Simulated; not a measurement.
**MgRh: checking dH/dP = V**

Level of theory: DFT r2SCAN, scalar-relativistic, plane waves, PAW. (500 eV cutoff, 14×14×14 k-mesh, Gaussian smearing of 0.10 eV, no spin polarisation)

The relaxed crystal:

```
CELL_PARAMETERS angstrom
3.09036 0.00000 0.00000
0.00000 3.09036 0.00000
0.00000 0.00000 3.09036
ATOMIC_POSITIONS crystal
Mg 0.00000 0.00000 0.00000
Rh 0.50000 0.50000 0.50000
```

Cell and atoms were relaxed at each target pressure within the start's symmetry (Pm-3m), at zero temperature; other phases can be more stable under pressure. H = E + PV with P the target; E is the free energy at the smearing used, whose derivative the pressure is, per atom and counted from zero pressure.

```
P (GPa) V (Å³/atom) E − E0 (meV) H − H0 (meV)
      0       14.757           0.0           0.0
      3       14.430           3.0         273.2
      8       13.964          18.7         716.0
     15       13.423          57.0        1313.7
     30       12.533         179.3        2526.2
     60       11.357         501.2        4754.2
```

Task: Thermodynamics gives dH/dP = V along a relaxed path. Integrate V over P by the trapezoid rule and compare with the computed enthalpies.

Result: With 1 eV/Å³ = 160.22 GPa, each step adds the mean volume times ΔP / 160.22:
| P (GPa) | ∫V dP (meV) | H − H0 (meV) | difference (meV) |
| --- | --- | --- | --- |
| 3 | 273.3 | 273.2 | 0.1 |
| 8 | 716.3 | 716.0 | 0.3 |
| 15 | 1314.6 | 1313.7 | 0.9 |
| 30 | 2529.6 | 2526.2 | 3.5 |
| 60 | 4766.3 | 4754.2 | 12.1 |

V(P) curves upward, so the trapezoid rule runs high; integrating a smooth curve through the same points (P as a polynomial of degree 4 in ln V) puts that excess at about 12.0 meV at 60 GPa, against the 12.1 meV found.

Task: At 60 GPa, how much of the enthalpy change is stored energy and how much is the PV term?

Result: E rises by 501 meV/atom and PV is 60 × 11.357 / 160.22 = 4253 meV/atom, so PV makes 89 % of ΔH. So between rival structures at high pressure a small difference in volume can outweigh the difference in energy: 1 % of this volume is worth 42.5 meV/atom at this pressure.

Task: What bulk modulus do the lowest pressures give?

Result: From the pressures that the runs reached, -2.94 GPa (15.120 Å³) and 3.00 GPa (14.430 Å³), B = −ΔP/Δln V = 5.94 / 0.0467 = 127 GPa, a mean over that range.

Run times: 7 of the runs behind this (inputs of 2 atoms) needed 22 to 33 s of wall time each (median 28 s), on one thread of Arm Neoverse V1. Of these: r2SCAN cell relaxation, 33 s. Launch command: `dft run input.yaml --threads 1 --pin off --max-ram 2560MiB --backend cpu --events-out ev --progress --plain --runs-dir out`. The hosts were shared, and the program was a development build.
